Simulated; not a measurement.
LuPd$_{3}$, DFT, LDA, all-electron PAW with datasets made for the crystal, scalar-relativistic, run on 1 thread of Arm Neoverse V1 on a shared host.

The geometry is COD entry 1523562, unchecked; take it as a test cell. The listed cell was then made from it by scaling, straining or moving an atom.

Command: `dft run input.yaml --threads 1 --pin off --max-ram 4096MiB --backend cpu --events-out ev --progress --plain --runs-dir out`

```yaml
crystal:
  lattice:
    - [3.946752432, 0.0, 0.0]
    - [0.0, 3.946752432, 0.0]
    - [0.0, 0.0, 3.946752432]
  atoms:
    - { symbol: Lu, position: [0.0, 0.0, 0.0] }
    - { symbol: Pd, position: [0.0, 0.5, 0.5] }
    - { symbol: Pd, position: [0.5, 0.0, 0.5] }
    - { symbol: Pd, position: [0.5, 0.5, 0.0] }
kpoints:
  mp_grid: { grid: [10, 10, 10] }
scf:
  occupations: { method: fermi_dirac, width: 0.05 }
hamiltonian:
  xc: lda
  pseudopotentials: { kind: all_electron, datasets: crystal }
output:
  forces: true
  stress: true
  eigenvalues: true
  efg: { contact_densities: true }
```

(1) How large is the problem that the program sets up?

(2) About how long does it take, and how much memory does it use?

(3) And the same cell and mesh by PAW (frozen-core files), asked for forces, stress, eigenvalues, efg, on the same hardware?

## Answers

(1) 56 irreducible k-points, 895 plane waves at Γ, 48 bands.

(2) 55 s of wall time for 12 SCF iterations, with a peak of 1 GiB. Times on shared machines scatter by tens of per cent.

(3) 15 s, peak memory 0.47 GiB.
